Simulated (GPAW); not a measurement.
Set up this calculation in GPAW 26.7.0, as an ASE script.

```yaml
Task: equation of state
Functional: MS2
Potentials_or_basis: GPAW PAW data sets (gpaw-data 1.2.1)
Cutoff: 600 eV
Basis: pw
k_mesh: 8 × 8 × 8
Occupations: fermi-dirac, width 0.05 eV
Spin: no spin polarisation
Maxiter: 150
Eos_scales: "[0.94, 0.96, 0.98, 1.0, 1.02, 1.04, 1.06]"
```

The structure of Si lies in POSCAR:

```
Si
1.0
    0.0000000000      2.7218511865      2.7218511865
    2.7218511865      0.0000000000      2.7218511865
    2.7218511865      2.7218511865      0.0000000000
Si
2
Direct
    0.5000000000      0.5000000000      0.5000000000
    0.7500000000      0.7500000000      0.7500000000
```

One way to write it, as run:

run.py

```python
from ase.eos import EquationOfState
from ase.io import Trajectory, read
from ase.units import GPa
from gpaw import GPAW, PW

atoms = read('POSCAR')

traj = Trajectory('eos.traj', 'w')
volumes, energies = [], []
for x in [0.94, 0.96, 0.98, 1.0, 1.02, 1.04, 1.06]:
    a = atoms.copy()
    a.set_cell(atoms.cell * x**(1 / 3), scale_atoms=True)
    calc = GPAW(mode=PW(600),
                xc='MGGA_X_MS2+GGA_C_REGTPSS',
                kpts={'size': (8, 8, 8), 'gamma': True},
                occupations={'name': 'fermi-dirac', 'width': 0.05},
                nbands=11,
                convergence={'density': 1e-05, 'energy': 1e-05},
                maxiter=150,
                txt=f'eos-{x:.2f}.txt')
    a.calc = calc
    energies.append(a.get_potential_energy(force_consistent=True))
    volumes.append(a.get_volume())
    p = -a.get_stress()[:3].mean() / GPa
    calc.write(f'eos-{x:.2f}.gpw')
    traj.write(a)
    print(f'{x:.2f} {volumes[-1]:10.4f} A^3 {energies[-1]:14.6f} eV {p:9.3f} GPa', flush=True)

v0, e0, B = EquationOfState(volumes, energies, eos='birchmurnaghan').fit()
print(f'V0 = {v0:.4f} A^3, E0 = {e0:.6f} eV, B0 = {B / GPa:.2f} GPa')
```

Potentials or basis: GPAW PAW data sets (gpaw-data 1.2.1), pw.

Command:

```bash
$ OMP_NUM_THREADS=1 python run.py
```

Results of the run:

| Property | Result |
| --- | --- |
| Equilibrium volume | 20.09 Å³/atom (rough: see the caveat) |
| Bulk modulus | 102 GPa (rough) |

Caveat: the PAW data sets were made with another functional, which shifts forces and pressure a little.

Wall time 5.5 min on 1 thread of Arm Neoverse V1, on a shared host, peak memory 0.38 GiB.
